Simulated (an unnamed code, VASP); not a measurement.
**Two plane-wave programs on CdTe**

```
CELL_PARAMETERS angstrom
0.00000 3.20500 3.20500
3.20500 0.00000 3.20500
3.20500 3.20500 0.00000
ATOMIC_POSITIONS crystal
Te 0.75000 0.75000 0.75000
Cd 0.00000 0.00000 0.00000
```

Alike in both runs: task relaxation of cell and atoms; functional BLYP; k mesh 7 × 7 × 7; occupations fermi-dirac, width 0.05 eV; no spin polarisation.

```csv
,VASP,unnamed code
version,VASP 6.6.1,unnamed code
potentials or method,"VASP PAW PBE potentials, release 64 (Te, Cd)",unnamed-code PAW
plane-wave cutoff (eV),600,420
valence electrons in the cell,18,36
```

VASP gave:

- gap on the k mesh at the Fermi level, each at its own relaxed structure (eV): 0.30
- relaxed volume (Å³/atom): 38.88
- relaxed cell length with the largest relative difference (Å): 4.791
- energy change over the relaxation (meV/atom): -114

**Question.** Estimate the unnamed code's values.

**Answer.** gap on the k mesh at the Fermi level, each at its own relaxed structure (eV): 0.28; relaxed volume (Å³/atom): 38.67; relaxed cell length with the largest relative difference (Å): 4.782; energy change over the relaxation (meV/atom): -106.

The two sets of potentials don't hold the same shells in valence.

Caveats: the volume moved by over 15 %; spin-orbit coupling is left out, which moves the levels of the heavy elements; the PAW data sets were made with another functional, which shifts forces and pressure a little (VASP); the volume moved by +18 % from the deposited cell, more than functionals usually miss (VASP); odd divisions of the mesh miss points on the zone boundary, where band edges often lie, so the gap on the mesh can be too wide (unnamed code); the plane-wave basis is chosen anew once the cell has moved, so the energies of steps on either side of that aren't comparable (unnamed code); the volume moved by +17 % from the deposited cell, more than functionals usually miss (unnamed code). BLYP gives volumes clearly too large for solids. Zero-point motion and thermal expansion aren't in these numbers.

Run times:

- unnamed code: 14 s of wall time on 2 threads of an Intel Xeon at 2.7 GHz, started by `dft run input.yaml --threads 2 --pin off --max-ram 5632MiB --backend cpu --events-out ev --progress --plain --runs-dir out`.

Each run was timed once on a shared host, so it is rough. The unnamed code's time covers its whole relaxation, of 5 steps. The unnamed code was a development build.
